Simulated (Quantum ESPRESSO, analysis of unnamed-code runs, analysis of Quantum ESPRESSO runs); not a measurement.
# Charge-transition level of Mn on a Ga site in GaAs (PBE) (Quantum ESPRESSO)

Subject: Mn on a Ga site in GaAs. Wanted: its charge-transition level, in one set-up (PBE, GBRV 1.5 PBE, 32-site cell, PBE lattice, k: the single point 1/4 1/4 1/4 then 2x2x2 shifted, no spin, dielectric constants 10.9 and 12.9 (handbook)). The model is a cell of 32 host atoms with 1 Ga taken out and 1 Mn put in. The level is the Fermi energy at which two charge states have equal formation energy, after a correction for the images of the charge.

What was measured. (0/-1) level above the valence-band top, printed as 110 meV: 0.11 eV, by optical absorption (“Ellipsometric study of the Electronic Structure of GaMnAs and LT-GaAs”, 2004, arxiv:cond-mat/0404304). The calculation is set beside it at the end.

Main program and level: Quantum ESPRESSO 7.5; Quantum ESPRESSO plane-wave DFT, PBE, GBRV 1.5 PBE potentials; relaxation of all atoms of a defect supercell.

### 1. The starting structure

The cell holds 32 atoms: 15 Ga, 1 Mn and 16 As. Cell: a = 9.937 Å, b = 9.937 Å, c = 9.937 Å, α = 109.5°, β = 109.5°, γ = 109.5°. It derives from GaAs (space group F-43m). Nearest the centre at fractional (0.250, 0.500, 0.250): Mn7 at 0.05 Å, As23 at 2.47 Å, As22 at 2.49 Å, As28 at 2.49 Å, As19 at 2.51 Å, Ga11 at 4.01 Å, Ga6 at 4.02 Å, Ga8 at 4.03 Å.

The host's primitive cell comes from a first run (Quantum ESPRESSO plane-wave DFT, PBE, GBRV 1.5 PBE potentials; relaxation of cell and atoms of a defect-free cell): vectors of 4.057, 4.057 and 4.057 Å. That is 23.60 Å³ an atom, 4.5 % over the diffraction cell's volume. The supercell is built on it.

### 2. Relaxation, charge 0

Every later number rests on the structure around the defect, so the atoms are relaxed at the host's lattice first.

File pw.in:

```
&CONTROL
  calculation = 'relax'
  prefix = 'pwscf'
  outdir = './tmp'
  pseudo_dir = './pseudo'
  tprnfor = .true.
  disk_io = 'low'
  nstep = 70
  forc_conv_thr = 0.00078
  etot_conv_thr = 0.0001
/
&SYSTEM
  ibrav = 0
  nat = 32
  ntyp = 3
  ecutwfc = 45
  ecutrho = 360
  nbnd = 196
  occupations = 'smearing'
  smearing = 'fd'
  degauss = 0.00073499
  nosym = .true.
/
&ELECTRONS
  conv_thr = 3d-08
  electron_maxstep = 100
  mixing_beta = 0.3
/
&IONS
  ion_dynamics = 'bfgs'
/
ATOMIC_SPECIES
Ga    69.7230 ga_pbe_v1.4.uspp.F.UPF
Mn    54.9380 mn_pbe_v1.5.uspp.F.UPF
As    74.9216 as_pbe_v1.uspp.F.UPF
CELL_PARAMETERS angstrom
  -5.7368700154    5.7368700154   -5.7368700154
   5.7368700154    5.7368700154    5.7368700154
   5.7368700154   -5.7368700154   -5.7368700154
ATOMIC_POSITIONS crystal
Ga    -0.0042791112   -0.0054090869   -0.0013291303
Ga    -0.0011109854    0.2536788724    0.7479302501
Ga    -0.0001510216    0.4948597019    0.4966540610
Ga    -0.0032141332    0.7516964305    0.2465389908
Ga     0.2453244760   -0.0026715940    0.7508140189
Ga     0.2542678415    0.2537088290    0.4993464032
Mn     0.2513988225    0.5048745407    0.2491720503
Ga     0.2537172828    0.7477412209    0.0015053328
Ga     0.4971079418    0.0018051128    0.4964207290
Ga     0.4973284435    0.2441667960    0.2487721700
Ga     0.4964875236    0.4990838711    0.0025818688
Ga     0.4947560782    0.7462474578    0.7494201920
Ga     0.7504002467    0.0048410250    0.2542105504
Ga     0.7484224126    0.2451119614   -0.0051089159
Ga     0.7489742231    0.4964657915    0.7525426030
Ga     0.7511157755    0.7503701384    0.5054409078
As     0.0023302473    0.0037953513    0.7480984110
As    -0.0043398046    0.2454281092    0.4942661271
As    -0.0056723564    0.4950981624    0.2461977220
As    -0.0023181286    0.7458738004    0.0015817876
As     0.2455469999    0.0001559653    0.5012238480
As     0.2533018734    0.2496091294    0.2471826845
As     0.2558075625    0.5027501231    0.0045300951
As     0.2500065140    0.7451335688    0.7504394633
As     0.4982686011   -0.0053485796    0.2453036646
As     0.5028606725    0.2551795311   -0.0000347118
As     0.5042046215    0.4982004933    0.7507593420
As     0.4977319642    0.7517425132    0.5036374259
As     0.7496703727   -0.0022577023   -0.0054835211
As     0.7542832749    0.2557640230    0.7545430916
As     0.7461512053    0.4977295607    0.5018766788
As     0.7474544436    0.7439164615    0.2477782067
K_POINTS crystal
1
0.25 0.25 0.25 1.0
```

Started as:

```
$ OMP_NUM_THREADS=1 mpirun -n 4 pw.x -in pw.in > pw.out
```

Log:

```text
This program is part of the open-source Quantum ESPRESSO suite
     for quantum simulation of materials; please cite
         "P. Giannozzi et al., J. Phys.:Condens. Matter 21 395502 (2009);
         "P. Giannozzi et al., J. Phys.:Condens. Matter 29 465901 (2017);
         "P. Giannozzi et al., J. Chem. Phys. 152 154105 (2020);
          URL
     in publications or presentations arising from this work. More details at

     Subspace diagonalization in iterative solution of the eigenvalue problem:
     one sub-group per band group will be used
     scalapack distributed-memory algorithm (size of sub-group:  2*  2 procs)

     --------------------
     sticks:   dense  smooth     PW     G-vecs:    dense   smooth      PW
     Min        2381    1190    317               147089    51954    7224
     Max        2382    1191    320               147091    51955    7225
     Sum        9525    4763   1273               588361   207819   28897

     Using Slab Decomposition

     bravais-lattice index     =            0
     lattice parameter (alat)  =      18.7774  a.u.
     unit-cell volume          =    5096.6126 (a.u.)^3
     number of atoms/cell      =           32
     number of atomic types    =            3
     number of electrons       =       380.00
     number of Kohn-Sham states=          196
     kinetic-energy cutoff     =      45.0000  Ry
     charge density cutoff     =     360.0000  Ry
     scf convergence threshold =      3.0E-08
     mixing beta               =       0.3000
     number of iterations used =            8  plain     mixing
     energy convergence thresh.=      1.0E-04
     force convergence thresh. =      7.8E-04
     Exchange-correlation= SLA  PW   PBE  PBE
                           (   1   4   3   4   0   0   0)
     nstep                     =           70

     celldm(1)=  18.777359  celldm(2)=   0.000000  celldm(3)=   0.000000
     celldm(4)=   0.000000  celldm(5)=   0.000000  celldm(6)=   0.000000

     crystal axes: (cart. coord. in units of alat)
               a(1) = (  -0.577350   0.577350  -0.577350 )
               a(2) = (   0.577350   0.577350   0.577350 )
               a(3) = (   0.577350  -0.577350  -0.577350 )

     reciprocal axes: (cart. coord. in units 2 pi/alat)
               b(1) = (  0.000000  0.866025 -0.866025 )
               b(2) = (  0.866025  0.866025 -0.000000 )
               b(3) = (  0.866025  0.000000 -0.866025 )

     PseudoPot. # 1 for Ga read from file:
     ga_pbe_v1.4.uspp.F.UPF
     Pseudo is Ultrasoft + core correction, Zval = 19.0
     Generated by new atomic code, or converted to UPF format
     Using radial grid of  871 points,  6 beta functions with:
                l(1) =   0
                l(2) =   0
                l(3) =   1
                l(4) =   1
                l(5) =   2
                l(6) =   2
     Q(r) pseudized with  8 coefficients,  rinner =    1.250   1.250   1.250
                                                       1.250   1.250

     PseudoPot. # 2 for Mn read from file:
     mn_pbe_v1.5.uspp.F.UPF
     Pseudo is Ultrasoft + core correction, Zval = 15.0
     Generated by new atomic code, or converted to UPF format
     Using radial grid of  859 points,  6 beta functions with:
                l(1) =   0
                l(2) =   0
                l(3) =   1
                l(4) =   1
                l(5) =   2
                l(6) =   2
     Q(r) pseudized with  8 coefficients,  rinner =    0.950   0.950   0.950
                                                       0.950   0.950

     PseudoPot. # 3 for As read from file:
     as_pbe_v1.uspp.F.UPF
     Pseudo is Ultrasoft + core correction, Zval =  5.0
     Generated by new atomic code, or converted to UPF format
     Using radial grid of  875 points,  6 beta functions with:
                l(1) =   0
                l(2) =   0
                l(3) =   1
                l(4) =   1
                l(5) =   2
                l(6) =   2
     Q(r) pseudized with  8 coefficients,  rinner =    1.300   1.300   1.300
                                                       1.300   1.300

     atomic species   valence    mass     pseudopotential
     Ga               19.00    69.72300     Ga( 1.00)
     Mn               15.00    54.93800     Mn( 1.00)
     As                5.00    74.92160     As( 1.00)

     No symmetry found

   Cartesian axes

     site n.     atom                  positions (alat units)
         1        Ga     tau(   1) = (  -0.0014198  -0.0048261   0.0001150  )
         2        Ga     tau(   2) = (   0.5789207  -0.2859976  -0.2847147  )
         3        Ga     tau(   3) = (   0.5725379  -0.0011232  -0.0009488  )
         4        Ga     tau(   4) = (   0.5781872   0.2897971   0.2935085  )
         5        Ga     tau(   5) = (   0.2903021  -0.2933870  -0.5766633  )
         6        Ga     tau(   6) = (   0.2879750   0.0049827  -0.2886205  )
         7        Mn     tau(   7) = (   0.2902038   0.2927751   0.0024847  )
         8        Ga     tau(   8) = (   0.2860940   0.5773232   0.2843557  )
         9        Ga     tau(   9) = (   0.0006454   0.0014389  -0.5725719  )
        10        Ga     tau(  10) = (  -0.0025343   0.2844738  -0.2897916  )
        11        Ga     tau(  11) = (   0.0029896   0.5733028   0.0000084  )
        12        Ga     tau(  12) = (   0.5778766   0.2838158  -0.2874793  )
        13        Ga     tau(  13) = (  -0.2836803   0.2892702  -0.5772173  )
        14        Ga     tau(  14) = (  -0.2935361   0.5765670  -0.2876368  )
        15        Ga     tau(  15) = (   0.2886949   0.2845745  -0.5802665  )
        16        Ga     tau(  16) = (   0.2913860   0.5750669  -0.2922469  )
        17        As     tau(  17) = (   0.4327607  -0.4283782  -0.4310689  )
        18        As     tau(  18) = (   0.4295683  -0.1461723  -0.1411611  )
        19        As     tau(  19) = (   0.4312623   0.1404278   0.1469777  )
        20        As     tau(  20) = (   0.4328821   0.4283788   0.4310556  )
        21        As     tau(  21) = (   0.1477051  -0.1475251  -0.4310583  )
        22        As     tau(  22) = (   0.1405790   0.1476448  -0.1448430  )
        23        As     tau(  23) = (   0.1451878   0.4353380   0.1399569  )
        24        As     tau(  24) = (   0.7191282   0.1412780  -0.1474047  )
        25        As     tau(  25) = (  -0.1491374   0.1429614  -0.4323897  )
        26        As     tau(  26) = (  -0.1430188   0.4376748  -0.1429787  )
        27        As     tau(  27) = (   0.4299846   0.1452878  -0.4369176  )
        28        As     tau(  28) = (   0.4374283   0.4306092  -0.1441221  )
[...]
estimated scf accuracy    <       0.00000007 Ry

     iteration #  6     ecut=    45.00 Ry     beta= 0.30
     Davidson diagonalization with overlap
     ethr =  1.78E-11,  avg # of iterations =  5.0

     total energy              =   -7086.24096239 Ry
     estimated scf accuracy    <       0.00000001 Ry

     iteration #  7     ecut=    45.00 Ry     beta= 0.30
     Davidson diagonalization with overlap
     ethr =  2.67E-12,  avg # of iterations =  5.0

     total energy              =   -7086.24096240 Ry
     estimated scf accuracy    <          7.1E-09 Ry

     iteration #  8     ecut=    45.00 Ry     beta= 0.30
     Davidson diagonalization with overlap
     ethr =  1.87E-12,  avg # of iterations =  3.0

     total energy              =   -7086.24096240 Ry
     estimated scf accuracy    <          5.4E-10 Ry

     iteration #  9     ecut=    45.00 Ry     beta= 0.30
     Davidson diagonalization with overlap
     ethr =  1.42E-13,  avg # of iterations =  5.0

     total energy              =   -7086.24096240 Ry
     estimated scf accuracy    <          3.0E-10 Ry

     iteration # 10     ecut=    45.00 Ry     beta= 0.30
     Davidson diagonalization with overlap
     ethr =  1.00E-13,  avg # of iterations =  3.0

     End of self-consistent calculation

          k = 0.4330 0.4330-0.4330 ( 25972 PWs)   bands (ev):

   -87.5746 -87.5743 -87.5742 -87.5741 -87.5735 -87.5734 -87.5701 -87.5697
   -87.5693 -87.5573 -87.5567 -87.5565 -87.5564 -87.5564 -87.5561 -87.5560
   -87.5558 -87.5558 -87.5555 -87.5553 -87.5549 -87.5529 -87.5524 -87.5524
   -87.5520 -87.5519 -87.5515 -87.5515 -87.5514 -87.5513 -87.5512 -87.5510
   -87.5506 -87.5493 -87.5492 -87.5489 -87.5484 -87.5483 -87.5482 -87.5482
   -87.5481 -87.5479 -87.5475 -87.5475 -87.5475 -71.6850 -40.4903 -40.4880
   -40.4874  -8.0392  -8.0390  -8.0379  -8.0376  -8.0373  -8.0372  -8.0370
    -8.0369  -8.0347  -8.0078  -8.0078  -8.0076  -7.9915  -7.9806  -7.9805
    -7.9803  -7.9531  -7.9529  -7.9516  -7.9514  -7.9513  -7.9447  -7.9446
    -7.9446  -7.9425  -7.9376  -7.9372  -7.9371  -7.9352  -7.9352  -7.9344
    -7.9342  -7.9341  -7.9297  -7.9295  -7.9294  -7.9288  -7.9284  -7.9281
    -7.9243  -7.9241  -7.9238  -7.9235  -7.9235  -7.9224  -7.9121  -7.9120
    -7.9115  -7.9089  -7.9087  -7.9084  -7.8973  -7.8967  -7.8966  -7.8963
    -7.8941  -7.8940  -7.8924  -7.8923  -7.8920  -7.8919  -7.8918  -7.8915
    -7.8850  -7.8849  -7.8848  -7.8844  -7.8842  -7.8834  -7.8832  -7.8831
    -7.8827  -7.8825  -7.8824  -7.8821  -4.9968  -4.9966  -4.9963  -4.8863
    -3.7705  -3.7697  -3.7690  -3.7570  -3.7564  -3.7556  -3.7543  -3.7535
    -3.7216  -3.7211  -3.7206  -3.6254   0.5930   0.5939   0.5948   0.6618
     0.6619   0.6634   0.6733   0.6737   0.6895   0.6903   0.6907   1.7748
     2.6470   2.6475   2.6483   3.3068   3.5529   3.5542   3.6378   3.6382
     3.6396   3.7436   3.7449   3.7460   3.8307   3.8314   3.8324   4.1040
     4.7686   4.7703   4.7707   4.7724   4.7735   4.8068   4.8076   4.8085
     4.8615   4.8930   4.8940   4.8948   5.6155   5.6160   5.6166   5.9678
     5.9685   6.1324   6.1331   6.1333   6.8180   6.8184   7.6813   7.6835
     7.6865   8.1459   8.1465   8.1469

     the Fermi energy is     7.1229 ev

!    total energy              =   -7086.24096240 Ry
     estimated scf accuracy    <          1.1E-11 Ry
     smearing contrib. (-TS)   =      -0.00000000 Ry
     internal energy E=F+TS    =   -7086.24096240 Ry

     The total energy is F=E-TS. E is the sum of the following terms:
     one-electron contribution =   -6340.99030210 Ry
     hartree contribution      =    3288.56125966 Ry
     xc contribution           =   -1259.60511968 Ry
     ewald contribution        =   -2774.20680028 Ry

     convergence has been achieved in  10 iterations

     Forces acting on atoms (cartesian axes, Ry/au):

     atom    1 type  1   force =    -0.00006619   -0.00025539   -0.00016867
     atom    2 type  1   force =     0.00025947   -0.00008178    0.00003290
     atom    3 type  1   force =    -0.00024660    0.00010870   -0.00018949
     atom    4 type  1   force =    -0.00015471    0.00004660    0.00008225
     atom    5 type  1   force =     0.00013344   -0.00006379    0.00020482
     atom    6 type  1   force =    -0.00016145   -0.00005544   -0.00004085
     atom    7 type  2   force =     0.00008083   -0.00046680   -0.00051952
     atom    8 type  1   force =    -0.00033668    0.00005621   -0.00017623
     atom    9 type  1   force =    -0.00006702   -0.00006285   -0.00008971
     atom   10 type  1   force =     0.00003673   -0.00048510    0.00002559
     atom   11 type  1   force =     0.00031257   -0.00009132    0.00020977
     atom   12 type  1   force =    -0.00004287    0.00021578    0.00006304
     atom   13 type  1   force =     0.00035193    0.00009044    0.00012408
     atom   14 type  1   force =     0.00036169   -0.00006904    0.00009863
     atom   15 type  1   force =    -0.00024568   -0.00013227    0.00007060
     atom   16 type  1   force =    -0.00013549    0.00015120   -0.00017290
[...]
atom   25 type  3   force =    -0.00028441   -0.00001064   -0.00008045
     atom   26 type  3   force =     0.00033294    0.00000202    0.00033455
     atom   27 type  3   force =    -0.00042563    0.00017089    0.00003894
     atom   28 type  3   force =    -0.00008827    0.00011813    0.00010989
     atom   29 type  3   force =    -0.00002702    0.00030533    0.00011532
     atom   30 type  3   force =     0.00044774    0.00012150   -0.00003410
     atom   31 type  3   force =     0.00004087    0.00006095   -0.00005548
     atom   32 type  3   force =    -0.00017532    0.00013394    0.00011870

     Total force =     0.002011     Total SCF correction =     0.000035
     Energy error            =      1.7E-05 Ry
     Gradient error          =      5.2E-04 Ry/Bohr

     bfgs converged in  16 scf cycles and  15 bfgs steps
     (criteria: energy <  1.0E-04 Ry, force <  7.8E-04 Ry/Bohr)

     End of BFGS Geometry Optimization

     Final energy             =   -7086.2409623991 Ry

     File ./tmp/pwscf.bfgs deleted, as requested
Begin final coordinates

ATOMIC_POSITIONS (crystal)
Ga               0.0009639513        0.0028652178        0.0012241878
Ga               0.0010050767        0.2505920071        0.7527149626
Ga               0.0006782462        0.4990322547        0.4976537334
Ga               0.0011142120        0.7475780053        0.2497930603
Ga               0.2492679920       -0.0010713989        0.7495536823
Ga               0.2495312120        0.2512612410        0.4980459463
Mn               0.2491110311        0.4990147889        0.2492953198
Ga               0.2492748115        0.7475932393        0.0017404611
Ga               0.4971976740       -0.0045196309        0.4975568157
Ga               0.4979383005        0.2511911260        0.2495422531
Ga               0.4977438255        0.4986913387        0.0016331184
Ga               0.4969273651        0.7469663617        0.7461217876
Ga               0.7493225483       -0.0011942779        0.2496811840
Ga               0.7531305303        0.2502877090        0.0008436432
Ga               0.7494916311        0.4993199256        0.7500794759
Ga               0.7453290923        0.7471988153        0.4979375364
[...]
As               0.4990545445        0.0003281665        0.2496844474
As               0.5010507870        0.2490456785       -0.0002168176
As               0.4990136414        0.4991901047        0.7510328830
As               0.4823781214        0.7324901658        0.4831455789
As               0.7480509170       -0.0023953328       -0.0018250422
As               0.7482549767        0.2474384267        0.7481490893
As               0.7501721333        0.4991815770        0.4994965684
As               0.7502173173        0.7485504606        0.2498747416
End final coordinates

=------------------------------------------------------------------------------=
   JOB DONE.
=------------------------------------------------------------------------------=
```

Elapsed: 30 min, on 4 MPI ranks of Arm Neoverse V2, shared host; peak memory 2.8 GiB.

The run converged, but on settings that a careful run would not use, so its numbers are not the defect's.

(Part 1 of 4 ends here.)

[Logs are printed without paths, hosts, clocks, repeated set-up lines and the standing remarks that a program may print on its own settings, such as how far it seeks lower states.]

[Hosts, paths, dates, database ids (printed as entryN), source tags and the programs' standing remarks are cut or masked in the printed files.]

[For some hosts the program warned that the k-mesh of the response run may be too coarse for force constants and the static dielectric constant; such warnings are not shown here.]
